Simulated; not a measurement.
A plane-wave DFT run (scalar-relativistic PAW potentials unless the input names others): input and command.

```yaml
crystal:
  lattice:
    - [3.3358034034, 0.0, 0.0]
    - [-1.6679017017, 2.8888904894, 0.0]
    - [0.0, 0.0, 28.6295916943]
  atoms:
    - { symbol: Ta, position: [0.6666666667, 0.3333333333, 0.6597235682] }
    - { symbol: Ta, position: [0.3333333333, 0.6666666667, 0.8838453614] }
    - { symbol: Ta, position: [0.3333333333, 0.6666666667, 0.4356090615] }
    - { symbol: S, position: [0.6666666667, 0.3333333333, 0.9380311156] }
    - { symbol: S, position: [0.6666666667, 0.3333333333, 0.4897169963] }
    - { symbol: S, position: [0.3333333333, 0.6666666667, 0.7138772513] }
    - { symbol: S, position: [0.6666666667, 0.3333333333, 0.8297374286] }
    - { symbol: S, position: [0.6666666667, 0.3333333333, 0.3814233031] }
    - { symbol: S, position: [0.3333333333, 0.6666666667, 0.605569904] }
basis:
  ecutwfc: 500
kpoints:
  mp_grid: { grid: [12, 12, 2] }
hamiltonian:
  xc: r2scan
  pseudopotentials: { kind: nc }
scf:
  occupations: { method: gaussian, width: 0.1 }
  max_iter: 75
output:
  forces: true
  eigenvalues: true
  stress: true
magnetization:
  spin_polarized: true
  spin_orbit: true
```

```bash
dft run input.yaml --threads 2 --pin off --max-ram 5120MiB --backend cpu --events-out ev --progress --plain --runs-dir out
```

Task: What will the program do with this input?

Result: The program refuses it, because of spin-orbit coupling on scalar files and without noncollinear: true (magnetization: not typed → {"spin_polarized": true, "spin_orbit": true}; hamiltonian.pseudopotentials: not typed → {"kind": "nc"}). Without those keys it is accepted.

Abridged log:
```
Error: 2 input errors — fix all and re-run
  1. inconsistent input (magnetization.spin_orbit, magnetization.noncollinear): true requires noncollinear: true — spin–orbit coupling acts on 2-spinor wavefunctions; set both flags
  2. inconsistent input (magnetization.spin_orbit, hamiltonian.pseudopotentials.kind): true requires a fully-relativistic hamiltonian.pseudopotentials.kind (nc_fr or paw_fr), or kind: all_electron without datasets and paw, which then solves Dirac's equation on LAPW. paw_fr resolves this project's PAW files (source: dft) by j as it reads them
```